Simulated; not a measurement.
# TiO2 (Rutile): O vacancy

What does an O vacancy cost in TiO2 (Rutile), and how do its neighbours move? It is set in a cell of 18 host atoms.

Program: an electronic-structure code. Level of theory: DFT PBE, scalar-relativistic, plane waves, PAW. These are calculated values, not measurements.

3 further runs of the same task are left out: 3 set aside as unsound or not needed.

### Step 1. The structure to begin with

Symmetry: P4_2/mnm, No. 136, tetragonal system. Conventional cell: a = 4.643 Å, b = 4.643 Å, c = 2.964 Å, α = 90.00°, β = 90.00°, γ = 90.00°. Ti (site symmetry mmm) has 6 O at 1.96 to 2.00 Å as nearest neighbours. O (site symmetry m2m) is surrounded by 3 Ti at 1.96 to 2.00 Å.

Structure file:

```xyz
6
Lattice="4.6433 0.0000 0.0000 0.0000 4.6433 0.0000 0.0000 0.0000 2.9639" Properties=species:S:1:pos:R:3 pbc="T T T"
Ti    0.0000    0.0000    0.0000
Ti    2.3216    2.3216    1.4819
O     1.4168    1.4168    0.0000
O     0.9048    3.7384    1.4819
O     3.2265    3.2265    0.0000
O     3.7384    0.9048    1.4819
```

It is the result of an earlier relaxation at this level (volume 10.65 Å³/atom; gap on the mesh: 1.86 eV).

### Step 2. Reference: the perfect crystal in the supercell

File input.yaml:

```yaml
crystal:
  lattice:
    - [0.0, -4.6432750094, 0.0]
    - [-4.6432750094, 0.0, 0.0]
    - [0.0, 0.0, -8.8916460749]
  atoms:
    - { symbol: Ti, position: [0.0, 1.0, 0.6666666667] }
    - { symbol: Ti, position: [0.0, 1.0, 0.3333333333] }
    - { symbol: Ti, position: [0.0, 1.0, 0.0] }
    - { symbol: Ti, position: [0.5, 0.5, 0.5] }
    - { symbol: Ti, position: [0.5, 0.5, 0.1666666667] }
    - { symbol: Ti, position: [0.5, 0.5, 0.8333333333] }
    - { symbol: O, position: [0.6948717478, 0.6948717478, 0.6666666667] }
    - { symbol: O, position: [0.6948717478, 0.6948717478, 0.3333333333] }
    - { symbol: O, position: [0.6948717478, 0.6948717478, 0.0] }
    - { symbol: O, position: [0.1948717478, 0.8051282522, 0.5] }
    - { symbol: O, position: [0.1948717478, 0.8051282522, 0.1666666667] }
    - { symbol: O, position: [0.1948717478, 0.8051282522, 0.8333333333] }
    - { symbol: O, position: [0.3051282522, 0.3051282522, 0.6666666667] }
    - { symbol: O, position: [0.3051282522, 0.3051282522, 0.3333333333] }
    - { symbol: O, position: [0.3051282522, 0.3051282522, 0.0] }
    - { symbol: O, position: [0.8051282522, 0.1948717478, 0.5] }
    - { symbol: O, position: [0.8051282522, 0.1948717478, 0.1666666667] }
    - { symbol: O, position: [0.8051282522, 0.1948717478, 0.8333333333] }
basis:
  ecutwfc: 420
  xc_grid: 2
kpoints:
  mp_grid: { grid: [3, 3, 2], shift: [0.0, 0.0, 0.5] }
hamiltonian:
  xc: pbe
scf:
  occupations: { method: gaussian, width: 0.01 }
output:
  forces: true
  stress: true
  eigenvalues: true
  write_density: true
  write_potential: true
  elf: true
  volumetric_format: npy
```

Command:

```
> dft run input.yaml --threads 2 --pin off --max-ram 5120MiB --backend cpu --events-out ev --progress --plain --runs-dir out
```

Log:

```text
Warning: RAYON_NUM_THREADS=2 ignored (pool sized by the plan → 2); use --threads N
Engine: dft, aarch64-unknown-linux-gnu
Pseudopotentials: kind: paw
Pseudopotential: Ti, paw, valence charge 12, recommended cutoff 420 eV (normal), Ti.paw
Pseudopotential: O, paw, valence charge 6, recommended cutoff 420 eV (normal), O.paw
Functional definition: PBE
  parameter kappa = 0.804
  parameter beta = 0.06672455060314922
  exchange = pbe_x(kappa = kappa, mu = beta*pi^2/3)
  correlation = pbe_c(beta = beta)
Crystal: 18 atoms, lattice volume = 191.704 Å³
Basis set: ecut = 420 eV, 3765 PW (Γ), exchange–correlation on 64×64×120 points (8 copies of the dense FFT grid, shifted against one another)
Bands: 90, of which v1, the nominal top of the filled ones, is band 72 counted from 1 (71 counted from 0)
Symmetry: 48 space group operations
Space group: P42/mnm (ITA 136), of the structure as read, at distance tolerance 5.8e-5 Å
k-points: 3 of 18
Non-local potential: Ti, projectors of the file, l = 0: 3, l = 1: 2, l = 2: 3, l = 3: 1
Non-local potential: O, projectors of the file, l = 0: 2, l = 1: 2, l = 2: 1
PAW form: soft (Blöchl's): semilocal exchange-correlation on the pseudo side does not see the compensation charge
PAW one-centre angular grid: Ti, 590 points (default); XC on 64 Gauss nodes
PAW one-centre angular grid: O, 110 points (default); XC on 64 Gauss nodes
Initial density: superposition of atomic densities (neutral atoms: chi_scale 0, normalization atom), corrected by the library's trained network
Initial wavefunctions: pseudopotential atomic-orbital guess
Functional: x = pbe(κ = 0.804, μ = 0.2195149727645171), c = pbe(β = 0.06672455060314922)
SCF iter   1: F=—  HF=-21831.907931 eV  |F-HF|=—  |Δ(HF+E_count)|=         —  Δρ=2.20e-3  dr2=5.90e-3  ethr=1.77e-3  ⟨swp⟩=5.0  Hψ=993  notcnv=0  defer=2
preconditioner: auto → Resta (q_TF=auto, 2.601 Å⁻¹)  ε∞=9.0  [insulator: Δε(μ)=2.034 eV  Ē_g=9.288 eV  σ=0.010 eV  W_gap=1.00  n_scr=54 (ndim 8)  ℏωp=26.3 eV  f_vac=0.021  D(μ)=0.00/eV (n_scr^D=0)  ε∞_Penn≈9.0]
SCF iter   2: F=—  HF=-21831.909981 eV  |F-HF|=—  |Δ(HF+E_count)|=   2.05e-3  Δρ=1.35e-3  dr2=1.93e-3  ethr=4.10e-6  ⟨swp⟩=2.7  Hψ=441  notcnv=0  defer=32
SCF iter   3: F=—  HF=-21831.910655 eV  |F-HF|=—  |Δ(HF+E_count)|=   6.74e-4  Δρ=6.64e-4  dr2=4.37e-4  ethr=1.34e-6  ⟨swp⟩=2.0  Hψ=368  notcnv=0  defer=32
SCF iter   4: F=—  HF=-21831.911124 eV  |F-HF|=—  |Δ(HF+E_count)|=   4.69e-4  Δρ=2.92e-4  dr2=9.96e-5  ethr=3.04e-7  ⟨swp⟩=2.0  Hψ=310  notcnv=0  defer=32
SCF iter   5: F=—  HF=-21831.911267 eV  |F-HF|=—  |Δ(HF+E_count)|=   1.44e-4  Δρ=7.07e-5  dr2=8.47e-6  ethr=6.92e-8  ⟨swp⟩=2.0  Hψ=342  notcnv=0  defer=32
SCF iter   6: F=—  HF=-21831.911272 eV  |F-HF|=—  |Δ(HF+E_count)|=   4.80e-6  Δρ=9.19e-6  dr2=2.61e-7  ethr=5.88e-9  ⟨swp⟩=2.0  Hψ=345  notcnv=0  defer=32
SCF iter   7: F=-21831.911272 eV  HF=-21831.911272 eV  |F-HF|=7.80e-9  |Δ(HF+E_count)|=   1.34e-7  Δρ=2.94e-6  dr2=1.65e-8  ethr=6.94e-11  ⟨swp⟩=12.7  Hψ=1748  notcnv=0
SCF 1 converged in 7 iterations: F = -21831.911272 eV  dr2 = 1.65e-8
SCF converged after 7 iterations
Free energy (F): -21831.911272 eV
Harris-Foulkes:  -21831.911272 eV  (|F-HF|=7.80e-9)
Internal energy: -21831.911272 eV  (E = F + TS)
E sigma→0 (E₀):  -21831.911272 eV
Fermi energy:    9.761936 eV
--- Per-component energies (eV) ---
  E_band       = -1220.639691
  E_kinetic    = 3732.118554
  E_local      = -9391.126056  (includes V_loc(G=0)·N_el)
  E_nonlocal   = 588.759049
  E_hartree    = 3572.008513
  E_xc         = -1476.301532
  E_vxc        = -1869.518812  (∫ρ·V_xc dr)
  E_paw        = -8164.349498  (= ΣΔE_a)
  E_vpaw       = -1424.920062  (= ΣTr[D̂ρ^β])
  E_aug_tail   = 0.030728  (compensation charges beyond the density's cutoff)
  E_ewald      = -10693.051031
  E_smearing   = -0.000000  (= −TS)
  E_closure    = 0.000000  (closes the sum)
  Σ components = -21831.911272   (vs F -21831.911272, Δ=0.00e0)
--- Forces (eV/Å), atoms counted from 1 ---
  atom   1  Ti    -0.00000000     0.00000000     0.00000000
  atom   2  Ti    -0.00000000     0.00000000     0.00000000
  atom   3  Ti    -0.00000000     0.00000000     0.00000000
  atom   4  Ti    -0.00000000    -0.00000000     0.00000000
  atom   5  Ti    -0.00000000    -0.00000000     0.00000000
  atom   6  Ti    -0.00000000     0.00000000     0.00000000
  atom   7  O     -0.00153132    -0.00153132    -0.00000000
  atom   8  O     -0.00153132    -0.00153132    -0.00000000
  atom   9  O     -0.00153132    -0.00153132     0.00000000
  atom  10  O      0.00153132    -0.00153132     0.00000000
  atom  11  O      0.00153132    -0.00153132    -0.00000000
  atom  12  O      0.00153132    -0.00153132     0.00000000
  atom  13  O      0.00153132     0.00153132    -0.00000000
  atom  14  O      0.00153132     0.00153132     0.00000000
  atom  15  O      0.00153132     0.00153132    -0.00000000
  atom  16  O     -0.00153132     0.00153132    -0.00000000
  atom  17  O     -0.00153132     0.00153132     0.00000000
  atom  18  O     -0.00153132     0.00153132    -0.00000000
  max |Σ_I F_I| component: 1.97e-17 eV/Å
--- Stress (GPa, compression-positive) ---
        0.023003      -0.000000      -0.000000
       -0.000000       0.023003      -0.000000
        0.000000       0.000000      -0.002398
  P = ⅓ Tr σ = 0.0145 GPa (0.145 kbar)
--- Band table (eV) ---
  k-point 0: bands = ["-48.1364", "-48.1220", "-48.1175", "-48.1070", "-48.0972", "-48.0933", "-24.6383", "-24.6318", "-24.4599", "-24.4405", "-24.4292", "-24.4292", "-24.3787", "-24.3787", "-24.3172", "-24.3172", "-24.2841", "-24.2841", "-24.2796", "-24.2796", "-24.2767", "-24.2767", "-24.2738", "-24.2448", "-9.2423", "-8.7495", "-8.1428", "-8.1148", "-7.9535", "-7.9535", "-7.9018", "-7.7860", "-7.7421", "-7.7421", "-7.5292", "-7.5292", "3.2238", "3.6343", "3.9156", "4.1060", "4.1325", "4.4175", "4.4594", "4.7210", "4.7601", "4.7601", "4.9610", "4.9610", "5.0324", "5.0324", "5.0471", "5.3782", "5.5314", "5.8507", "6.2748", "6.2748", "6.3635", "6.4160", "6.4160", "6.6613", "7.0276", "7.0276", "7.2377", "7.3202", "7.3202", "7.3334", "7.3334", "7.7984", "8.1965", "8.1965", "8.3556", "8.7374", "10.8011", "10.9640", "10.9754", "11.1211", "11.2863", "11.3175", "11.3367", "11.3367", "11.5655", "11.6874", "11.8503", "11.8503", "12.0285", "12.0481", "12.2973", "12.2973", "12.7622", "13.1090"]
  k-point 1: bands = ["-48.1328", "-48.1256", "-48.1149", "-48.1096", "-48.0962", "-48.0943", "-24.6438", "-24.6404", "-24.4662", "-24.4548", "-24.4022", "-24.3996", "-24.3543", "-24.3488", "-24.3193", "-24.3163", "-24.3059", "-24.3027", "-24.2968", "-24.2930", "-24.2874", "-24.2844", "-24.2638", "-24.2489", "-8.9041", "-8.5086", "-8.2580", "-8.2474", "-8.1733", "-8.0059", "-7.8703", "-7.7907", "-7.7414", "-7.7266", "-7.6392", "-7.6349", "3.7545", "3.9699", "4.0603", "4.1805", "4.2401", "4.5377", "4.5455", "4.6447", "4.6483", "4.6798", "4.8768", "4.9498", "5.1617", "5.3026", "5.4294", "5.4506", "5.7205", "5.8497", "5.9159", "5.9394", "6.1212", "6.5343", "6.5515", "6.6410", "6.7265", "6.7445", "6.8846", "6.9664", "7.2879", "7.3060", "7.4119", "7.6404", "7.7957", "7.9257", "8.1835", "8.3906", "10.7866", "11.0254", "11.1606", "11.1896", "11.3691", "11.5651", "11.5762", "11.6119", "11.7720", "11.8127", "11.8458", "11.8643", "12.0136", "12.1782", "12.5039", "12.5102", "12.5306", "12.7118"]
  k-point 2: bands = ["-48.1309", "-48.1273", "-48.1135", "-48.1109", "-48.0957", "-48.0947", "-24.6411", "-24.6353", "-24.4596", "-24.4512", "-24.4371", "-24.4072", "-24.3849", "-24.3557", "-24.3203", "-24.3131", "-24.3066", "-24.2915", "-24.2847", "-24.2792", "-24.2790", "-24.2731", "-24.2611", "-24.2541", "-8.7588", "-8.4341", "-8.3731", "-8.2158", "-8.1207", "-8.0188", "-7.8754", "-7.8579", "-7.8182", "-7.7280", "-7.6666", "-7.6178", "3.4344", "3.8762", "3.9634", "3.9733", "4.2859", "4.3068", "4.4043", "4.4342", "4.4575", "4.6329", "4.7250", "4.8891", "5.0600", "5.4852", "5.5512", "5.7196", "6.0333", "6.1772", "6.1787", "6.2163", "6.2526", "6.5800", "6.6744", "6.7150", "7.0332", "7.1033", "7.1561", "7.1591", "7.3725", "7.4165", "7.4523", "7.4679", "7.6667", "7.9006", "7.9885", "8.0287", "10.7999", "10.8711", "11.2306", "11.2539", "11.2980", "11.3795", "11.5104", "11.6417", "11.6529", "11.8260", "11.8608", "11.8885", "12.0013", "12.0150", "12.1722", "12.3001", "12.4645", "12.6046"]
```

Wall time 3 s (2 threads of Arm Neoverse V1, shared host); peak memory 0.52 GiB.

Density in a lattice plane of the grid's cell (edges 4.64 and 4.64 Å, at 0.000 of the third edge), which holds Ti and O.

Values in e/Å³, 12 rows by 12 columns:
```
 7.41  4.36  0.58  0.11  0.05  0.04  0.06  0.14  0.26  0.32  0.75  4.51
 1.13  0.58  0.19  0.10  0.06  0.06  0.17  0.61  1.44  1.33  0.69  0.75
 0.15  0.11  0.10  0.08  0.06  0.10  0.39  2.11  6.00  5.02  1.33  0.32
 0.08  0.05  0.06  0.06  0.07  0.13  0.49  2.65  6.94  6.00  1.44  0.26
 0.04  0.04  0.06  0.10  0.13  0.15  0.33  1.10  2.65  2.11  0.61  0.14
 0.03  0.06  0.17  0.39  0.49  0.33  0.24  0.33  0.49  0.39  0.17  0.06
 0.04  0.14  0.61  2.11  2.65  1.10  0.33  0.15  0.13  0.10  0.06  0.04
 0.08  0.26  1.44  6.00  6.94  2.65  0.49  0.13  0.07  0.06  0.06  0.05
 0.15  0.32  1.33  5.02  6.00  2.11  0.39  0.10  0.06  0.08  0.10  0.11
 1.13  0.75  0.69  1.33  1.44  0.61  0.17  0.06  0.06  0.10  0.19  0.58
 7.41  4.51  0.75  0.32  0.26  0.14  0.06  0.04  0.05  0.11  0.58  4.36
10.00  7.41  1.13  0.15  0.08  0.04  0.03  0.04  0.08  0.15  1.13  7.41
```
Columns run along the first of these edges and rows up along the second, over one cell in 12 and 12 even steps from the bottom left corner. Atoms in the plane (fractional): Ti at (0.00, 0.00), O at (0.69, 0.69), O at (0.31, 0.31).

ELF in the same plane.

Ten even steps from ' ' (0.00) to '@' (0.83):
```
..--**##==                ..::----::....==####--
**####++::              ..--++######++::::++####
**++==::              ..==**%%@@@@@@@@**--::==++
....                  ::**%%@@@@@@@@@@@@##--....
                    ..==##@@@@@@##**%%@@@@##--..
                    ..==%%@@@@##==--**@@@@@@++::
                    ..--##@@@@%%++++##@@@@%%**::
              ........::++%%@@@@%%%%@@@@@@%%++..
        ..::--==--::....::++##@@@@@@@@@@%%++--  
      ::==**##%%##**==::..::==**##%%##**==::    
    --++%%@@@@@@@@@@##++::....::--==--::..      
  ..++%%@@@@@@%%%%@@@@%%++::........            
  ::**%%@@@@##++++%%@@@@##--..                  
  ::++@@@@@@**--==##@@@@%%==..                  
  ..--##@@@@%%**##@@@@@@##==..                  
......--##@@@@@@@@@@@@%%**::                  ..
**++==::--**@@@@@@@@%%**==..              ::==++
**####++::::++######++--..              ::++####
..--####==....::----::..                ==##**--
    ++##==..                          ..==##++  
```
Columns run along the first of these edges and rows up along the second, over one cell in 24 and 20 even steps from the bottom left corner. Atoms in the plane (fractional): Ti at (0.00, 0.00), O at (0.69, 0.69), O at (0.31, 0.31).

Both are smooth fields of the valence electrons: close to the nuclei they are not physical.

The highest ELF values outside the cores: 0.83 in the shell around O, 0.6 Å from O.

The supercell's rows, in vectors of the relaxed cell: 0 -1 0; -1 0 0; 0 0 -3.

### Step 3. The defect cell

The atom at (0.695, 0.695, 0.667) of the supercell is taken out. A small random displacement (spread 0.05 Å) lets the symmetry of the site break. Its neighbours are 2 Ti at 1.96 Å, 1 Ti at 2.00 Å.

### Step 4. Relaxing the defect

Edit input.yaml of step 2 so:

```diff
@@ -6,9 +6,8 @@
   atoms:
-    - { symbol: Ti, position: [0.0, 1.0, 0.6666666667] }
+    - { symbol: Ti, position: [0.0020014348, 0.9931267314, 0.6800129664] }
     - { symbol: Ti, position: [0.0, 1.0, 0.3333333333] }
     - { symbol: Ti, position: [0.0, 1.0, 0.0] }
-    - { symbol: Ti, position: [0.5, 0.5, 0.5] }
+    - { symbol: Ti, position: [0.5175533269, 0.4916567549, 0.4948661499] }
     - { symbol: Ti, position: [0.5, 0.5, 0.1666666667] }
-    - { symbol: Ti, position: [0.5, 0.5, 0.8333333333] }
-    - { symbol: O, position: [0.6948717478, 0.6948717478, 0.6666666667] }
+    - { symbol: Ti, position: [0.4989862287, 0.4759247393, 0.8278208076] }
     - { symbol: O, position: [0.6948717478, 0.6948717478, 0.3333333333] }
@@ -24,2 +23,14 @@
     - { symbol: O, position: [0.8051282522, 0.1948717478, 0.8333333333] }
+  host:
+    lattice:
+      - [4.6432750094, 0.0, 0.0]
+      - [0.0, 4.6432750094, 0.0]
+      - [0.0, 0.0, 2.963882025]
+    atoms:
+      - { symbol: Ti, position: [0.0, 0.0, 0.0] }
+      - { symbol: Ti, position: [0.5, 0.5, 0.5] }
+      - { symbol: O, position: [0.3051282522, 0.3051282522, 0.0] }
+      - { symbol: O, position: [0.1948717478, 0.8051282522, 0.5] }
+      - { symbol: O, position: [0.6948717478, 0.6948717478, 0.0] }
+      - { symbol: O, position: [0.8051282522, 0.1948717478, 0.5] }
 basis:
@@ -35,4 +46,5 @@
   forces: true
-  stress: true
+  stress: false
   eigenvalues: true
+  charged_corrections: { defect_position: [0.69487175, 0.69487175, 0.66666667] }
   write_density: true
@@ -41 +53,5 @@
   volumetric_format: npy
+relax:
+  adjacent_minimum: "off"
+  f_tol: 0.025
+  max_steps: 45
```

Command:

```
> dft run input.yaml --threads 2 --pin off --max-ram 5120MiB --backend cpu --events-out ev --progress --plain --runs-dir out
```

Log (excerpt; [...] marks lines left out):

```text
Warning: RAYON_NUM_THREADS=2 ignored (pool sized by the plan → 2); use --threads N
[...]
[... 4 set-up lines as earlier in the session ...]
[...]
Crystal: 17 atoms, lattice volume = 191.704 Å³
Basis set: ecut = 420 eV, 3765 PW (Γ), exchange–correlation on 64×64×120 points (8 copies of the dense FFT grid, shifted against one another)
Bands: 86, of which v1, the nominal top of the filled ones, is band 69 counted from 1 (68 counted from 0)
Symmetry: 1 space group operations
Space group: P1 (ITA 1), of the structure as read, at distance tolerance 5.8e-5 Å
k-points: 9 of 18 (time reversal used)
[...]
relax step   4: F+E_penalty+E_count = -21261.85534853 eV  Δ(F+E_penalty+E_count) = -6.838e-2 eV  max|allowed force component| = 2.468e0 eV/Å  Δτ_max = 0.1959 Å  (9 SCF iters, dr2 threshold 1.00e-4 eV, accepted)
[...]
relax step   7: F+E_penalty+E_count = -21262.13777326 eV  Δ(F+E_penalty+E_count) = -9.119e-2 eV  max|allowed force component| = 2.451e-1 eV/Å  Δτ_max = 0.0852 Å  (13 SCF iters, accepted)
[...]
relax step  10: F+E_penalty+E_count = -21262.19112282 eV  Δ(F+E_penalty+E_count) = -1.814e-2 eV  max|allowed force component| = 1.215e-1 eV/Å  Δτ_max = 0.0621 Å  (7 SCF iters, dr2 threshold 1.00e-4 eV, accepted)
relax step  11: F+E_penalty+E_count = -21262.19379608 eV  Δ(F+E_penalty+E_count) = -2.673e-3 eV  max|allowed force component| = 9.607e-2 eV/Å  Δτ_max = 0.0391 Å  (10 SCF iters, dr2 threshold 1.10e-6 eV, accepted)
relax step  12: F+E_penalty+E_count = -21262.19817172 eV  Δ(F+E_penalty+E_count) = -4.376e-3 eV  max|allowed force component| = 3.953e-2 eV/Å  Δτ_max = 0.0193 Å  (9 SCF iters, dr2 threshold 6.90e-7 eV, accepted)
```

(Continued in part 2 of 2.)
